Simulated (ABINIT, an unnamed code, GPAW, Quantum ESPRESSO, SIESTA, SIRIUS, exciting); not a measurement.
# NbRu: 7 runs at one level of theory

```xyz
2
Lattice="3.1840 0.0000 0.0000 0.0000 3.1840 0.0000 0.0000 0.0000 3.1840" Properties=species:S:1:pos:R:3 pbc="T T T"
Ru    1.6034    1.6182    1.6221
Nb    0.0270   -0.0003    0.0030
```

Atoms were shifted at random by some hundredths of an Å from the given cell, which wasn't relaxed again for these runs.

Alike in all runs: task single point; functional PBEsol; k mesh 8 × 8 × 8; occupations fermi-dirac, width 0.05 eV; no spin polarisation; no spin-orbit coupling. Pressure is positive in compression and, in plane waves, holds the error of the finite cutoff.

```tsv
program and potentials	plane-wave cutoff (eV)	notes	band gap (eV)	pressure (GPa)	largest force (eV/Å)	energy over the undisturbed cell (meV/atom)
GPAW, PAW data sets generated for this functional	600	-	?	?	?	?
unnamed code, all-electron LAPW, scalar-relativistic	-	-	no gap	-9.54	0.069	-
ABINIT, PseudoDojo NC SR PBEsol v0.4.1 standard	1143	-	no gap	-9.29	0.071	0.68
SIRIUS, PseudoDojo 0.4.1 PBEsol standard (scalar relativistic)	1152	-	no gap	-9.28	0.071	-
exciting, all-electron LAPW+lo, shipped species files, valence relativity iora*	-	-	no gap	-	0.074	0.70
Quantum ESPRESSO, GBRV 1.5 PBEsol	612	-	no gap	-10.03	0.067	0.64
SIESTA, files PseudoDojo sr-pbesol-0.4.1-standard, DZP (energy shift 0.003 Ry; two zetas on semicore shells)	-	atomic basis	no gap	-7.25	0.117	1.14
```

Task: Estimate from the other rows what the run with GPAW, PAW data sets generated for this functional gave.

Result: No band gap; pressure -10.15 GPa; largest force 0.067 eV/Å; energy over the undisturbed cell 0.64 meV/atom. The other rows, which needn't bracket it: pressure -10.03 to -7.25; largest force 0.067 to 0.117; energy over the undisturbed cell 0.64 to 1.14.

Wall time of the runs with 2 atoms in the input: PBEsol single point in the unnamed code, 2.4 min on one thread. They ran on various AMD EPYC and Arm Neoverse processors. The hosts were shared, and the unnamed code was a development build. Quantum ESPRESSO was version 7.5.
